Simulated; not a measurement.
# ZrOs: pressure up to the limit of the methods

An exercise on one series of results from a longer session: the logs are not shown, and one member is left open.

Computed with an electronic-structure code (DFT, PBE, PAW with the program's default frozen-core files, scalar-relativistic, unless a step's input says otherwise).

1 further run of the same task is left out (it didn't finish).

## Starting point

The structure is cubic, space group Pm-3m (No. 221). The conventional cell has a = 3.276 Å, b = 3.276 Å, c = 3.276 Å, α = 90.00°, β = 90.00°, γ = 90.00°. Around Zr (site symmetry m-3m) lie 8 Os at 2.84 Å. Os (site symmetry m-3m) has 8 Zr at 2.84 Å as nearest neighbours.

Coordinates:

```
CELL_PARAMETERS angstrom
3.27649 0.00000 0.00000
0.00000 3.27649 0.00000
0.00000 0.00000 3.27649
ATOMIC_POSITIONS crystal
Zr 0.50000 0.50000 0.50000
Os 0.00000 0.00000 0.00000
```

Whether this phase is the stable one at these pressures isn't tested.

Atoms are numbered in the order of the input: Zr1, Os2.

The first run:

The input, input.yaml:

```yaml
crystal:
  lattice:
    - [3.27648544, 0.0, 0.0]
    - [0.0, 3.27648544, 0.0]
    - [0.0, 0.0, 3.27648544]
  atoms:
    - { symbol: Zr, position: [0.5, 0.5, 0.5] }
    - { symbol: Os, position: [0.0, 0.0, 0.0] }
kpoints:
  mp_grid: { grid: [11, 11, 11] }
  band_path:
    path:
      - [0.0, 0.0, 0.0]
      - [0.0, 0.5, 0.0]
      - [0.5, 0.5, 0.0]
      - [0.0, 0.0, 0.0]
      - [0.5, 0.5, 0.5]
      - [0.0, 0.5, 0.0]
      - [0.5, 0.5, 0.5]
      - [0.5, 0.5, 0.0]
    npoints: 6
scf:
  occupations: { method: fermi_dirac, width: 0.05 }
hamiltonian:
  xc: pbe
  pseudopotentials: { kind: paw }
output:
  forces: true
  stress: true
  eigenvalues: true
  populations: true
```

Launch:

```sh
> dft run input.yaml --threads 1 --pin off --max-ram 2048MiB --backend cpu --events-out ev --progress --plain --runs-dir out
```

Steps of the session up to this table: Volume scaled by 1, PAW; Volume scaled by 0.65, PAW; Volume scaled by 0.45, PAW; Volume scaled by 0.4, PAW.

One table of the session follows, with a row left open; its other results are not shown here.

| method | volume over the first | volume (Å³/atom) | pressure (GPa) |
| --- | --- | --- | --- |
| PAW | 1 | 17.587 | 1.14 |
| PAW | 0.65 | 11.432 | 219.37 |
| PAW | 0.45 | 7.914 | 836.41 |
| PAW | 0.4 | ? | ? |

Estimate the missing values for PAW, 0.4.

As computed: volume (Å³/atom): 7.035; pressure (GPa): 1207.32. In the column «volume (Å³/atom)» it is the lowest.

Run times: 4 timed runs behind this (inputs of 2 atoms) needed 3.3 to 4.1 s of wall time each, on one thread of Intel Xeon Platinum 8259CL (Skylake/Cascade Lake). The hosts were shared with other jobs. The program was a development build.
